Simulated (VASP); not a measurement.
# Te2Pd (Merenskyite) (P-3m1) in VASP: notebook

Runs on Te2Pd (Merenskyite). Level: PBE+D3(BJ). Tasks: relaxation of shape and atoms at fixed volume.

Program: VASP 6.6.1. These are calculated values, not measurements. Logs are shortened: lines on timing, memory, paths and dates and some standing lists are left out, and cuts for length are marked.

## 1. The crystal as given

Symmetry: P-3m1, No. 164, trigonal system. The conventional cell has a = 4.048 Å, b = 4.048 Å, c = 5.035 Å, α = 90.00°, β = 90.00°, γ = 120.00°. Te (site symmetry 3m) is surrounded by 3 Pd at 2.71 Å. Around Pd (site symmetry -3m) lie 6 Te at 2.71 Å.

## 2. Relaxation of shape and atoms at fixed volume, PBE+D3(BJ) (a relaxed cell with its volume scaled by 0.98)

Input file INCAR:

```
ALGO = Normal
EDIFF = 1E-7
EDIFFG = -0.01
ENCUT = 600
GGA = PE
IBRION = 2
ISIF = 4
ISMEAR = 1
IVDW = 12
LASPH = T
LCHARG = F
LREAL = F
LWAVE = F
NELM = 80
NSW = 40
PREC = Accurate
SIGMA = 0.1
```

Input file KPOINTS:

```
k-points
0
Gamma
  12 12 7
```

Input file POSCAR:

```
Te2Pd                                   
1.0
    4.0205691510      0.0000000000      0.0000000000
   -2.0102845755      3.4819150224     -0.0000000000
   -0.0000000000     -0.0000000000      5.0010307722
  Te              Pd            
     2     1
Direct
     0.3333333332999970    0.6666666667000030    0.2724303605802231
     0.6666666667000030    0.3333333332999970    0.7275696394197768
     0.0000000000000000    0.0000000000000000    0.0000000000000000
```

Potentials or basis: VASP PAW PBE potentials, release 64 (Te, Pd).

Launch:

```
$ cat potpaw_PBE.64/Te/POTCAR potpaw_PBE.64/Pd/POTCAR > POTCAR
$ mpirun -np 1 vasp_std > vasp.out
```

OUTCAR:

```text
EDIFF = 1E-7
   EDIFFG = -0.01
   ENCUT = 600
   GGA = PE
   IBRION = 2
   ISIF = 4
   ISMEAR = 1
   IVDW = 12
   LASPH = T
   LREAL = F
   NELM = 80
   NSW = 40
   PREC = Accurate
 IVDW          = 12

 ion  position               nearest neighbor table
   1  0.333  0.667  0.272-   3 2.69   3 2.69   3 2.69   2 3.25   2 3.25   2 3.25   2 3.58   2 3.58
                             2 3.58
   2  0.667  0.333  0.728-   3 2.69   3 2.69   3 2.69   1 3.25   1 3.25   1 3.25   1 3.58   1 3.58
                             1 3.58
   3  0.000  0.000  0.000-   1 2.69   2 2.69   1 2.69   2 2.69   2 2.69   1 2.69

  LATTYP: Found a hexagonal cell.
 ALAT       =     4.0205691510
 C/A-ratio  =     1.2438613998

  Lattice vectors:

 A1 = (   4.0205691510,   0.0000000000,   0.0000000000)
 A2 = (  -2.0102845755,   3.4819150224,   0.0000000000)
 A3 = (   0.0000000000,   0.0000000000,   5.0010307722)

Analysis of symmetry for initial positions (statically):
=====================================================================
 Subroutine PRICEL returns:
 Original cell was already a primitive cell.

 Routine SETGRP: Setting up the symmetry group for a
 hexagonal supercell.

 Subroutine GETGRP returns: Found 12 space group operations
 (whereof 12 operations were pure point group operations)
 out of a pool of 24 trial point group operations.

The static configuration has the point symmetry D_3d.

Analysis of symmetry for dynamics (positions and initial velocities):
=====================================================================
 Subroutine PRICEL returns:
 Original cell was already a primitive cell.

 Routine SETGRP: Setting up the symmetry group for a
 hexagonal supercell.

 Subroutine GETGRP returns: Found 12 space group operations
 (whereof 12 operations were pure point group operations)
 out of a pool of 24 trial point group operations.

The dynamic configuration has the point symmetry D_3d.

 Subroutine INISYM returns: Found 12 space group operations
 (whereof 12 operations are pure point group operations),
 and found     1 'primitive' translations

----------------------------------------------------------------------------------------

                                     Primitive cell

  volume of cell :      70.0108

  direct lattice vectors                    reciprocal lattice vectors
     4.020569151  0.000000000  0.000000000     0.248721005  0.143599139  0.000000000
    -2.010284576  3.481915022  0.000000000     0.000000000  0.287198278  0.000000000
     0.000000000  0.000000000  5.001030772     0.000000000  0.000000000  0.199958778

  length of vectors
     4.020569151  4.020569151  5.001030772     0.287198278  0.287198278  0.199958778

  position of ions in fractional coordinates (direct lattice)
     0.333333333  0.666666667  0.272430361
     0.666666667  0.333333333  0.727569639
     0.000000000  0.000000000  0.000000000

  ion indices of the primitive-cell ions
   primitive index   ion index
                 1           1
                 2           2
                 3           3

----------------------------------------------------------------------------------------

 KPOINTS: k-points

Automatic generation of k-mesh.
 Grid dimensions read from file:
 generate k-points for:   12   12    7

 Generating k-lattice:

  Cartesian coordinates                     Fractional coordinates (reciprocal lattice)
     0.020726750  0.011966595  0.000000000     0.083333333 -0.000000000  0.000000000
     0.000000000  0.023933190  0.000000000     0.000000000  0.083333333  0.000000000
     0.000000000  0.000000000  0.028565540     0.000000000  0.000000000  0.142857143

  Length of vectors
     0.023933190  0.023933190  0.028565540

  Shift w.r.t. Gamma in fractional coordinates (k-lattice)
     0.000000000  0.000000000  0.000000000

 Subroutine IBZKPT returns following result:
 ===========================================

 Found    112 irreducible k-points:

 Following reciprocal coordinates:
            Coordinates               Weight
  0.000000  0.000000  0.000000      1.000000
  0.083333  0.000000  0.000000      6.000000
  0.166667  0.000000  0.000000      6.000000
  0.250000 -0.000000  0.000000      6.000000
  0.333333  0.000000  0.000000      6.000000
  0.416667 -0.000000  0.000000      6.000000
[... 16 lines left out ...]
  0.166667  0.000000  0.142857      6.000000
  0.000000  0.166667  0.142857      6.000000
 [... further k-points ...]
   k-points           NKPTS =    112   k-points in BZ     NKDIM =    112   number of bands    NBANDS=     15
   number of dos      NEDOS =    301   number of ions     NIONS =      3
   total plane-waves  NPLWV =  40960
   dimension x,y,z NGX =    32 NGY =   32 NGZ =   40
   dimension x,y,z NGXF=    64 NGYF=   64 NGZF=   80
   ions per type =               2   1
   NGX,Y,Z   is equivalent  to a cutoff of  13.23, 13.23, 13.30 a.u.
   NGXF,Y,Z  is equivalent  to a cutoff of  26.46, 26.46, 26.59 a.u.
 SYSTEM =  unknown system
   PREC   = accura    normal or accurate (medium, high low for compatibility)
   ISTART =      0    job   : 0-new  1-cont  2-samecut
   ICHARG =      2    charge: 1-file 2-atom 10-const
   ISPIN  =      1    spin polarized calculation?
   LNONCOLLINEAR =      F non collinear calculations
   LSORBIT =      F    spin-orbit coupling
   LASPH  =      T    aspherical Exc in radial PAW
   ENCUT  =  600.0 eV  44.10 Ry    6.64 a.u.   8.03  8.03  9.99*2*pi/ulx,y,z
   NELM   =     80;   NELMIN=  2; NELMDL= -5     # of ELM steps
   EDIFF  = 0.1E-06   stopping-criterion for ELM
   LREAL  =      F    real-space projection
   EDIFFG = -.1E-01   stopping-criterion for IOM
   NSW    =     40    number of steps for IOM
   IBRION =      2    ionic relax: 0-MD 1-quasi-New 2-CG
   NFREE  =      1    steps in history (QN), initial steepest desc. (CG)
   ISIF   =      4    stress and relaxation
   ISYM   =      2    0-nonsym 1-usesym 2-fastsym
   POTIM  = 0.5000    time-step for ionic-motion
   TEBEG  =    0.0;   TEEND  =   0.0 temperature during run
   PSTRESS=    0.0 pullay stress
   NELECT =      22.0000    total number of electrons
   NUPDOWN=      -1.0000    fix difference up-down
   EMIN   =  10.00;   EMAX   =-10.00  energy-range for DOS
   EFERMI =   0.00;   METHOD = LEGACY
   ISMEAR =     1;   SIGMA  =   0.10  broadening in eV -4-tet -1-fermi 0-gaus
   EFERMI_NEDOS =   21; number of points for ismear=-14 and -15
   IALGO  =     38    algorithm
   IMIX   =      4    mixing-type and parameters
     AMIX     =   0.40;   BMIX     =  1.00
     AMIX_MAG =   1.60;   BMIX_MAG =  1.00
  volume/ion in A,a.u.               =      23.34       157.49
  Fermi-wavevector in a.u.,A,eV,Ry     =   1.112997  2.103259 16.854384  1.238762
  Thomas-Fermi vector in A             =   2.249577
   LORBIT       =      0    0 simple, 1 ext, 2 COOP (PROOUT), +10 PAW based schemes
   GGA     = PE    functional components
   LHFCALC =     F    Hartree Fock is set to
   AEXX    =    0.0000 exact exchange contribution
   IVDW    =    12    specifies the selected vdW correction
   LEPSILON=     F    determine dielectric tensor
   LRPA    =     F    only Hartree local field effects (RPA)
 conjugate gradient relaxation of ions
 non-spin polarized calculation
 Methfessel and Paxton  Order N= 1 SIGMA  =   0.10
  energy-cutoff  :      600.00
  volume of cell :       70.01
 maximum number of plane-waves:      2361
   NGX = 17   NGY = 17   NGZ = 19

--------------------------------------- Ionic step        1  -------------------------------------------

 number of electron      21.9999998 magnetization

 Free energy of the ion-electron system (eV)
  ---------------------------------------------------
  ext. energy  EPLUGINS =         0.00000000
  ---------------------------------------------------
  free energy    TOTEN  =       -12.40836596 eV

  energy without entropy =      -12.40664130  energy(sigma->0) =      -12.40779107

------------------------ aborting loop because EDIFF is reached ----------------------------------------

 Edisp (eV)   -1.67003

 E8    (eV) :    -0.7588

  FORCE on cell =-STRESS in cart. coord.  units (eV):
  Direction    XX          YY          ZZ          XY          YZ          ZX
  --------------------------------------------------------------------------------------
  -------------------------------------------------------------------------------------
  Total       0.90625     0.90625     0.75707     0.00000     0.00000    -0.00000
  in kB      20.73931    20.73931    17.32536     0.00000     0.00000    -0.00000
  external pressure =       19.60 kB  Pullay stress =        0.00 kB

 VOLUME and BASIS-vectors are now :
 -----------------------------------------------------------------------------
  energy-cutoff  :      600.00
  volume of cell :       70.01
      direct lattice vectors                 reciprocal lattice vectors
     4.020569151  0.000000000  0.000000000     0.248721005  0.143599139  0.000000000
    -2.010284576  3.481915022  0.000000000     0.000000000  0.287198278  0.000000000
     0.000000000  0.000000000  5.001030772     0.000000000  0.000000000  0.199958778
[... 42 lines left out ...]
 POSITION                                       TOTAL-FORCE (eV/Angst)
 -----------------------------------------------------------------------------------
     -0.00000      2.32313      1.36615        -0.000000      0.000000      0.062841
      2.01189      1.16157      3.62689         0.000000     -0.000000     -0.062841
      0.00000     -0.00000     -0.00000        -0.000000      0.000000     -0.000000
 -----------------------------------------------------------------------------------
    total drift:                               -0.000000     -0.000000     -0.000000

  FREE ENERGIE OF THE ION-ELECTRON SYSTEM (eV)
  ---------------------------------------------------
  free  energy   TOTEN  =       -14.0796576699 eV

  energy  without entropy=      -14.0780127354  energy(sigma->0) =      -14.07910936

--------------------------------------- Ionic step        3  -------------------------------------------

 number of electron      21.9999999 magnetization

 Free energy of the ion-electron system (eV)
  ---------------------------------------------------
  ext. energy  EPLUGINS =         0.00000000
  ---------------------------------------------------
  free energy    TOTEN  =       -12.40956302 eV

  energy without entropy =      -12.40791587  energy(sigma->0) =      -12.40901397

 E-fermi :   8.8344     XC(G=0): -10.7129

 val. band max:        8.8339991499   @ k =  -0.0833   0.3333   0.1429
 cond. band min:       8.8366175043   @ k =   0.3333   0.1667   0.0000
 fundamental gap:      0.0026183543
 Fermi energy:         8.8344096046

 k-point     1 :       0.0000    0.0000    0.0000
  band No.  band energies     occupation
      1      -4.9698      2.00000
      2      -1.2042      2.00000
      3       2.5861      2.00000
      4       3.7558      2.00000
      5       3.7558      2.00000
      6       5.4351      2.00000
      7       5.4351      2.00000
      8       6.4651      2.00000
      9       8.7845      1.73962
     10       8.7845      1.73962
     11       9.2649     -0.00000
     12       9.2649     -0.00000
     13      10.6972     -0.00000
     14      11.9488      0.00000
     15      14.1362      0.00000
[... 397 lines left out ...]
 k-point    24 :       0.0000    0.1667    0.1429
  band No.  band energies     occupation
      1      -4.5896      2.00000
      2      -1.6550      2.00000
      3       2.9877      2.00000
      4       3.8372      2.00000
      5       4.2768      2.00000
      6       5.0209      2.00000
      7       5.3706      2.00000
      8       6.1415      2.00000
      9       7.0118      2.00000
     10       8.1014      2.00000
     11       9.3858     -0.00000
     12       9.5676     -0.00000
     13      10.3334     -0.00000
     14      13.1763      0.00000
     15      13.9934      0.00000

 [... further k-points ...]

------------------------ aborting loop because EDIFF is reached ----------------------------------------

 Edisp (eV)   -1.67053

 E8    (eV) :    -0.7591

  FORCE on cell =-STRESS in cart. coord.  units (eV):
  Direction    XX          YY          ZZ          XY          YZ          ZX
  --------------------------------------------------------------------------------------
  -------------------------------------------------------------------------------------
  Total       0.66881     0.66881     0.67817     0.00000     0.00000     0.00000
  in kB      15.30548    15.30548    15.51980     0.00000     0.00000     0.00000
  external pressure =       15.38 kB  Pullay stress =        0.00 kB

 VOLUME and BASIS-vectors are now :
 -----------------------------------------------------------------------------
  energy-cutoff  :      600.00
  volume of cell :       70.01
      direct lattice vectors                 reciprocal lattice vectors
     4.027439701 -0.000000000 -0.000000000     0.248296703  0.143354168 -0.000000000
    -2.013719851  3.487865093  0.000000000     0.000000000  0.286708337 -0.000000000
    -0.000000000  0.000000000  4.983982460     0.000000000  0.000000000  0.200642761

 POSITION                                       TOTAL-FORCE (eV/Angst)
 -----------------------------------------------------------------------------------
     -0.00000      2.32524      1.37035         0.000000     -0.000000     -0.005488
      2.01372      1.16262      3.61363        -0.000000      0.000000      0.005488
      0.00000     -0.00000     -0.00000        -0.000000     -0.000000      0.000000
 -----------------------------------------------------------------------------------
    total drift:                                0.000000      0.000000      0.000000

  FREE ENERGIE OF THE ION-ELECTRON SYSTEM (eV)
  ---------------------------------------------------
  free  energy   TOTEN  =       -14.0800951238 eV

  energy  without entropy=      -14.0784479735  energy(sigma->0) =      -14.07954607

 reached required accuracy - stopping structural energy minimisation
```

Run time: 1.9 min. Hardware: 1 thread of Intel Xeon 6975P-C (Granite Rapids), shared host; peak memory 0.31 GiB.

What came out:

* Free energy: -14.0801 eV
* Energy gained by relaxing: 0.6 meV/atom
* Ionic steps: 3
* Pressure after relaxing: 1.5 GPa
* Largest force after relaxing: 0.005 eV/Å
* Band gap on the k mesh: none (metal or under the smearing width)
* Dispersion energy per atom: -0.557 eV

Forces in eV/Å, atoms in the order of the input:
```
Te   0.000  0.000 -0.005
Te   0.000  0.000  0.005
Pd   0.000  0.000  0.000
```

The path:
```tsv
step	energy change (eV)	largest force (eV/Å)	pressure (GPa)
1	0.0000	0.1223	1.96
2	-0.0013	0.0628	1.75
3	-0.0017	0.0055	1.54
```

Final structure:
```
Te Pd
1.0
     4.02744    0.00000    0.00000
    -2.01372    3.48787    0.00000
     0.00000    0.00000    4.98398
Te Pd
2 1
Direct
  0.33333 0.66667 0.27495
  0.66667 0.33333 0.72505
  0.00000 0.00000 0.00000
```

Levels at points of the mesh, in eV from the Fermi level:
```csv
k point,band 9,band 10,band 11,band 12,band 13,band 14
"(0.00, 0.00, 0.00)",-0.05,-0.05,0.43,0.43,1.86,3.11
"(0.50, 0.00, 0.00)",-3.08,-2.71,-2.35,-0.05,2.58,3.98
```

Caveat: pairwise dispersion overbinds metals, which lowers pressure and volume. The run has no spin-orbit coupling, so splittings on Te are missing.

[end of part 1 of 2]
